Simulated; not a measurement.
Computed with DFT PBE, scalar-relativistic, plane waves, PAW. All cells share a 420 eV cutoff and Γ-centred k meshes spaced about 0.3 Å⁻¹ or finer (0.25 for metals, 2π included). No spin polarisation in the final relaxations.

Temperature and zero-point effects are left out. All come from trial cells, and lower structures may exist.

Task: These unrelaxed guesses for Ba2ZrO4 are each relaxed within their symmetry. Order them by the energy at which they end, lowest first.
A.

```
CELL_PARAMETERS angstrom
4.19000 0.00000 0.00000
0.00000 4.19000 0.00000
0.00000 0.00000 13.80000
ATOMIC_POSITIONS crystal
Ba 0.00000 0.00000 0.50000
Ba 0.50000 0.50000 0.70000
Ba 0.50000 0.50000 0.30000
Ba 0.50000 0.50000 0.00000
Zr 0.00000 0.00000 0.15200
Zr 0.00000 0.00000 0.84800
O 0.00000 0.50000 0.15500
O 0.50000 0.00000 0.15500
O 0.00000 0.50000 0.84500
O 0.50000 0.00000 0.84500
O 0.00000 0.00000 0.00000
O 0.00000 0.00000 0.69500
O 0.00000 0.00000 0.30500
O 0.50000 0.50000 0.50000
```

B.

```
CELL_PARAMETERS angstrom
-2.09000 2.09000 6.82500
2.09000 -2.09000 6.82500
2.09000 2.09000 -6.82500
ATOMIC_POSITIONS crystal
Ba 0.35500 0.35500 0.00000
Ba 0.64500 0.64500 0.00000
Zr 0.00000 0.00000 0.00000
O 0.50000 0.00000 0.50000
O 0.00000 0.50000 0.50000
O 0.84500 0.84500 0.00000
O 0.15500 0.15500 0.00000
```

Result: B (ends in I4/mmm, K2NiF4 type, 0 meV/atom), A (ends in P4/mmm, 20 meV/atom).

With atoms moved at random, I4/mmm came back. Without a clear test, and held by symmetry: P4/mmm. The I4/mmm cell has the structure into which a cell as deposited in COD relaxes. Some structure types and database cells were kept out of the candidates from the start, so a known form may be missing.

Time and hardware: 5 of the runs behind this (PBE cell relaxation; inputs of 7 to 14 atoms) took 30 s to 2.4 min of wall time each (median 93 s), on one thread of Intel Xeon Platinum 8259CL (Skylake/Cascade Lake). Launch command: `dft run input.yaml --threads 1 --pin off --max-ram 2560MiB --backend cpu --events-out ev --progress --plain --runs-dir out`. The hosts were shared, and the program was a development build.
